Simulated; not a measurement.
# CdTe (F-43m): settings compared

The runs below take CdTe through band structure, density of states, with r2SCAN-EpsX, RPBE.

Everything below comes from runs of the program. Logs are shortened: lines on timing, memory, paths and dates and some standing lists are left out, and cuts for length are marked.

## Step 1: The structure

The structure is cubic, space group F-43m (No. 216). Conventional cell: a = 6.410 Å, b = 6.410 Å, c = 6.410 Å, α = 90.00°, β = 90.00°, γ = 90.00°. Te (site symmetry -43m) is surrounded by 4 Cd at 2.78 Å. Cd (site symmetry -43m) has 4 Te at 2.78 Å as nearest neighbours.

## Step 2: Band structure, r2SCAN-EpsX

input.yaml

```yaml
crystal:
  lattice:
    - [0.0, 3.205, 3.205]
    - [3.205, 0.0, 3.205]
    - [3.205, 3.205, 0.0]
  atoms:
    - { symbol: Te, position: [0.75, 0.75, 0.75] }
    - { symbol: Cd, position: [0.0, 0.0, 0.0] }
hamiltonian:
  xc:
    exchange: r2scan
    correlation: r2scan
    exx: { coeff: inverse_dielectric }
  pseudopotentials: { kind: paw }
kpoints:
  mp_grid: { grid: [4, 4, 4] }
  band_path:
    path:
      - [[0.0, 0.0, 0.0], [0.5, 0.0, 0.5], [0.5, 0.25, 0.75], [0.375, 0.375, 0.75], [0.0, 0.0, 0.0], [0.5, 0.5, 0.5], [0.625, 0.25, 0.625], [0.5, 0.25, 0.75], [0.5, 0.5, 0.5], [0.375, 0.375, 0.75]]
      - [[0.625, 0.25, 0.625], [0.5, 0.0, 0.5]]
    npoints: 4
scf:
  occupations: { method: fixed }
  n_extra_bands: 6
  algorithm: density_mixing
output:
  forces: true
  stress: true
  eigenvalues: true
  fatbands: false
```

Potentials or basis: built-in PAW.

Command:

```sh
$ dft run input.yaml --threads 1 --pin off --max-ram 2560MiB --backend cpu --events-out ev --progress --plain --runs-dir out
```

What it wrote:

```text
Warning: output.stress: scf.convergence.dr2_threshold = 1e-7 eV (the SCF's general default) is looser than the 2e-10 eV advised for a printed stress (1e-10 eV for each atom of the cell: 2). What an SCF threshold leaves in a stress goes as its square root, and in the free energy as the threshold itself, and one threshold admits the most on a small cell: of the crystals measured, under no hybrid functional and no lock of the moments, on runs that ended without the residual-converged pass, on stresses that held no estimate of that error, the worst erred by over 100 MPa in a component at 1e-7 eV an atom and by under 5 at 1e-10. Set scf.convergence.dr2_threshold to 2e-10 eV or tighter. The threshold is an SCF's pass mark: one that does not reach it within its budget of iterations ends unconverged, or closes short of it on a stop that the run arms, and scf.convergence.dr2_threshold's page says what that costs each kind of run
Warning: output.stress: scf.exx.energy_threshold = 1e-6 eV is looser than the 2e-8 eV advised for a stress under a hybrid functional (1e-8 eV for each atom of the cell: 2). Every SCF of the exchange loop can meet its threshold on dr2 while the loop round them stops early: no threshold on dr2 bounds what that leaves in the stress. Set scf.exx.energy_threshold to 2e-8 eV or tighter. The threshold is the loop's pass mark: a loop that does not reach it within its budget of cycles ends unconverged, and scf.exx.energy_threshold's page has the law
Warning: RAYON_NUM_THREADS=1 ignored (pool sized by the plan → 1); use --threads N
scf.n_extra_bands = 6 over 18 filled bands (N_el = 36.0): the run solves 24 bands
the fraction of exact exchange is that of a crystal of Te1Cd1
Engine: dft, aarch64-unknown-linux-gnu
Pseudopotentials: kind: paw
Pseudopotential: Te, paw, valence charge 16, recommended cutoff 500 eV (meta_gga), Te.paw
Pseudopotential: Cd, paw, valence charge 20, recommended cutoff 500 eV (meta_gga), Cd.paw
Functional definition: unnamed
  parameter a_1 = 0.25
  exchange = (1 - a_1)*r2scan_x + a_1*exact_x
  correlation = r2scan_c
  a weight of exact exchange comes from the crystal, and the text's number only plans the run
Solving k-mesh 4×4×4 for the fraction of exact exchange
ε∞ on k-mesh 4×4×4 of a primitive cell, without crystal.supercell, crystal.defects and total_charge: xx 7.4017, yy 7.4017, zz 7.4017; 3/Tr ε∞, of that cell with its empty space = 0.13510493405599003; solved inside the basis of its states, on 6×6×6 points, each entry to 0.0242, at a least direct gap of 1.378 eV
davidson cushion auto → on  (no smearing: the cushion is to keep the highest requested band from converging to the state above it; pin scf.eigensolver.cushion to override)
Crystal: 2 atoms, lattice volume = 65.844 Å³
Basis set: ecut = 500 eV, 1687 PW (Γ), exchange–correlation on 144×144×144 points (64 copies of the dense FFT grid, shifted against one another)
Bands: 24, of which v1, the nominal top of the filled ones, is band 18 counted from 1 (17 counted from 0)
Symmetry: 24 space group operations
Space group: F-43m (ITA 216), of the structure as read, at distance tolerance 4.0e-5 Å
k-points: 8 of 64 (time reversal used)
Non-local potential: Te, projectors of the file, l = 0: 2, l = 1: 2, l = 2: 2, l = 3: 2
Non-local potential: Cd, projectors of the file, l = 0: 3, l = 1: 2, l = 2: 2, l = 3: 1
PAW form: soft (Blöchl's): semilocal exchange-correlation on the pseudo side does not see the compensation charge
PAW frozen core: Te, regenerated for the run's functional, and the local potential with it (the file was generated under x = pbe(κ = 0.804, μ = 0.2195149727645171), c = pbe(β = 0.06672455060314922))
PAW frozen core: Cd, regenerated for the run's functional, and the local potential with it (the file was generated under x = pbe(κ = 0.804, μ = 0.2195149727645171), c = pbe(β = 0.06672455060314922))
PAW one-centre angular grid: Te, 590 points (default); XC on 160 Gauss nodes
PAW one-centre angular grid: Cd, 590 points (default); XC on 160 Gauss nodes
Initial density: superposition of atomic densities (neutral atoms: chi_scale 0, normalization atom), corrected by the library's trained network
[... 28 lines left out ...]
SCF 3 converged in 3 iterations: F = -15263.967828 eV  dr2 = 2.64e-9
  Residual-converged pass: ⟨swp⟩=2.1  Hψ=338  notcnv=0  max |occ|·‖R‖ = 2.4e-6 eV (tolerance 2.4e-6 eV)  dr2=2.64e-9  dr2_τ=9.37e-11  dr2_onsite=1.14e-10  max |Δocc| = 0.0e0
hybrid outer 2: dexx = +1.560e-8 eV, tail = 6.00e-9 eV, Δε = 1.24e-3 eV (about 8.28e-5 eV left of the loop's levels)
the search or the solves at the SCF's close seem to have found levels that the self-consistency loop had missed (the run counts 1). By its estimate they hold under 1e-12 electrons; where the run keeps them, the occupations were computed again with them
NSCF: frozen V_eff on 42 k-points
hybrid SCF converged: 2 outer / 8 inner (+4 warm-up), last move |dexx| = 1.56e-8 eV, tail = 6.00e-9 eV
Stability not checked: this state was not tested for a lower state beside it, because the functional holds exact exchange (a hybrid, or Hartree-Fock), whose exchange loop this test does not read (fock_operator; see scf.lower_state_search)
Free energy (F): -15263.967828 eV
Frozen-core exchange: fock
Harris-Foulkes:  -15263.967828 eV  (|F-HF|=6.77e-10)
Internal energy: -15263.967828 eV  (E = F + TS)
E sigma→0 (E₀):  -15263.967828 eV
Fermi energy:    7.308923 eV
--- Per-component energies (eV) ---
  E_band       = -863.192734
  E_kinetic    = 687.661546
  E_local      = -5350.738830  (includes V_loc(G=0)·N_el)
  E_nonlocal   = -276.387148
  E_hartree    = 2708.287967
  E_xc         = -249.741785
  E_vxc        = -312.730703  (∫ρ·V_xc dr)
  E_exx        = -80.296089  (= α·E_x^exact, valence–valence)
  E_paw        = -8747.383533  (= ΣΔE_a)
  E_vpaw       = -887.057745  (= ΣTr[D̂ρ^β])
  E_aug_tail   = -0.000032  (compensation charges beyond the density's cutoff)
  E_vtau       = 20.074151  (kinetic-family band-sum trace: ∫τ·v_τ [+ j·A + Jᵃ·Aᵃ] dr)
  E_ewald      = -3954.745301
  E_core_change = -0.624624  (= ΣΔE_core)
  E_smearing   = -0.000000  (= −TS)
  E_closure    = -0.000000  (closes the sum)
  Σ components = -15263.967828   (vs F -15263.967828, Δ=0.00e0)
--- Forces (eV/Å), atoms counted from 1 ---
  atom   1  Te     0.00000000    -0.00000000    -0.00000000
  atom   2  Cd    -0.00000000     0.00000000     0.00000000
  max |Σ_I F_I| component: 1.27e-16 eV/Å
--- Stress (GPa, compression-positive) ---
        3.158585       0.000000      -0.000000
        0.000000       3.158585       0.000000
       -0.000000       0.000000       3.158585
  P = ⅓ Tr σ = 3.1586 GPa (31.586 kbar)
--- Band table (eV; the first three rows and the last of 8) ---
  k-point 0: bands = ["-100.1408", "-59.7114", "-59.7114", "-59.7114", "-30.6590", "-30.6590", "-30.6590", "-30.6456", "-30.6456", "-4.9387", "-2.1449", "-2.1449", "-2.1449", "-1.8425", "-1.8425", "7.3089", "7.3089", "7.3089", "9.3999", "13.0819", "13.0819", "13.0819", "16.1042", "18.1452"]
  k-point 1: bands = ["-100.1407", "-59.7114", "-59.7114", "-59.7114", "-30.6590", "-30.6588", "-30.6588", "-30.6454", "-30.6454", "-4.7159", "-2.1043", "-2.1043", "-1.8966", "-1.8433", "-1.8433", "4.3963", "6.8283", "6.8283", "10.5259", "13.6747", "13.6747", "13.9272", "16.8045", "17.0647"]
  k-point 2: bands = ["-100.1408", "-59.7114", "-59.7114", "-59.7113", "-30.6590", "-30.6587", "-30.6587", "-30.6453", "-30.6453", "-4.5055", "-2.0721", "-2.0721", "-1.8339", "-1.8339", "-1.3794", "2.4061", "6.4330", "6.4330", "10.3036", "13.6514", "13.6514", "15.4769", "17.5122", "19.1807"]
  k-point 7: bands = ["-100.1407", "-59.7114", "-59.7114", "-59.7113", "-30.6590", "-30.6589", "-30.6582", "-30.6454", "-30.6451", "-4.3834", "-2.0039", "-1.9977", "-1.8766", "-1.8433", "-1.0938", "2.7503", "4.6689", "4.8311", "12.9410", "12.9493", "14.2262", "14.7461", "18.7870", "20.2009"]
```

bands.tsv:

```text
# k_distance	band_0	band_1	band_2	band_3	band_4	band_5	band_6	band_7	band_8	band_9	band_10	band_11	band_12	band_13	band_14	band_15	band_16	band_17	band_18	band_19	band_20	band_21	band_22	band_23
[... 60 lines left out ...]
6.205561	-107.449712	-67.020314	-67.020297	-67.020258	-37.968518	-37.967195	-37.967184	-37.954438	-37.953887	-11.689533	-9.281618	-9.270538	-9.253510	-9.120511	-8.488784	-4.709877	-2.206871	-2.089975	3.536500	3.824899	10.195458	10.640331	10.911795	12.437835
6.292201	-107.449669	-67.020293	-67.020293	-67.020273	-37.968537	-37.967174	-37.967174	-37.954442	-37.953875	-11.689259	-9.268696	-9.268696	-9.266718	-9.119080	-8.495916	-4.720364	-2.114039	-2.114039	3.459091	3.701048	10.504627	10.925409	10.925409	12.351721
```

Run time: 5.9 min. Hardware: 1 thread of Arm Neoverse V2, shared host; peak memory 1.2 GiB.

Results:

```yaml
Free_energy: -15263.9678 eV
Pressure: 3.2 GPa
Band_gap_on_the_k_mesh: 2.09 eV, direct
Band_gap_along_the_path: 2.09 eV, direct
Share_of_exact_exchange: 0.135
```

Levels at the corners of the path, in eV from the valence-band top:
```
point  band 16  band 17  band 18  band 19  band 20  band 21
    Γ     0.00     0.00     0.00     2.09     5.77     5.77
    X    -4.72    -2.11    -2.11     3.46     3.70    10.50
    W    -4.56    -2.64    -2.48     5.63     5.64     6.92
    K    -4.59    -2.90    -1.75     3.90     5.70     8.73
    Γ     0.00     0.00     0.00     2.09     5.77     5.77
    L    -4.90    -0.88    -0.88     2.99     6.34     6.34
    U    -4.59    -2.90    -1.75     3.90     5.70     8.73
    W    -4.56    -2.64    -2.48     5.63     5.64     6.92
    L    -4.90    -0.88    -0.88     2.99     6.34     6.34
    K    -4.59    -2.90    -1.75     3.90     5.70     8.73
    U    -4.59    -2.90    -1.75     3.90     5.70     8.73
    X    -4.72    -2.11    -2.11     3.46     3.70    10.50
```

Caveat: the k mesh is coarse (spacing up to 0.42 Å⁻¹), so the values aren't converged, least of all with exact exchange; spin-orbit coupling is left out, which moves the levels of the heavy elements; the PAW data sets come from PBE, with cores solved anew for the run's functional, which leaves a small shift of forces and pressure; the thresholds are loose for stress.

## Step 3: Density of states, RPBE, spin-orbit coupling, no magnetisation

input.yaml

```yaml
crystal:
  lattice:
    - [0.0, 3.205, 3.205]
    - [3.205, 0.0, 3.205]
    - [3.205, 3.205, 0.0]
  atoms:
    - { symbol: Te, position: [0.75, 0.75, 0.75] }
    - { symbol: Cd, position: [0.0, 0.0, 0.0] }
hamiltonian:
  xc: rpbe
  pseudopotentials: { kind: paw_fr }
magnetization:
  noncollinear: true
  spin_orbit: true
kpoints:
  mp_grid: { grid: [7, 7, 7] }
scf:
  occupations: { method: fermi_dirac, width: 0.05 }
  n_extra_bands: 6
  algorithm: density_mixing
output:
  forces: true
  stress: true
  eigenvalues: true
  dos: { projected: false, de: 0.05, nscf_kmesh: { grid: [11, 11, 11] } }
```

Potentials or basis: built-in PAW.

Command:

```sh
$ dft run input.yaml --threads 1 --pin off --max-ram 2560MiB --backend cpu --events-out ev --progress --plain --runs-dir out
```

It took 25 s on 1 thread of Arm Neoverse V2, shared host; peak memory 0.49 GiB.

The run converged. Its results:

| Item | Value |
| --- | --- |
| Free energy | -15257.7766 eV |
| Pressure | 6.0 GPa |
| Band gap on the k mesh | 0.76 eV, direct |

Levels at points of the mesh, in eV from the valence-band top:
```
           k point  band 33  band 34  band 35  band 36  band 37  band 38  band 39  band 40
(0.00, 0.00, 0.00)     0.00     0.00     0.00     0.00     0.76     0.76     4.14     4.14
```

States per cell in windows of 0.5 eV (zero at the valence-band top; states under -8 eV left out):
| from (eV) | total |
| --- | --- |
| -8.0 | 1.52 |
| -7.5 | 0.00 |
| -7.0 | 0.00 |
| -6.5 | 0.00 |
| -6.0 | 0.00 |
| -5.5 | 0.00 |
| -5.0 | 0.56 |
| -4.5 | 0.81 |
| -4.0 | 0.27 |
| -3.5 | 0.19 |
| -3.0 | 0.68 |
| -2.5 | 0.92 |
| -2.0 | 1.11 |
| -1.5 | 0.90 |
| -1.0 | 0.46 |
| -0.5 | 0.11 |
| 0.0 | 0.00 |
| 0.5 | 0.00 |
| 1.0 | 0.01 |
| 1.5 | 0.07 |
| 2.0 | 0.33 |
| 2.5 | 0.97 |
| 3.0 | 0.71 |
| 3.5 | 0.44 |
| 4.0 | 0.56 |
| 4.5 | 0.98 |
| 5.0 | 0.68 |
| 5.5 | 0.73 |
| 6.0 | 0.26 |
| 6.5 | 0.12 |
| 7.0 | 0.08 |
| 7.5 | 0.04 |

Caveat: odd divisions of the mesh miss points on the zone boundary, where band edges often lie, so the gap on the mesh can be too wide; the PAW data sets come from PBE, with cores solved anew for the run's functional, which leaves a small shift of forces and pressure.
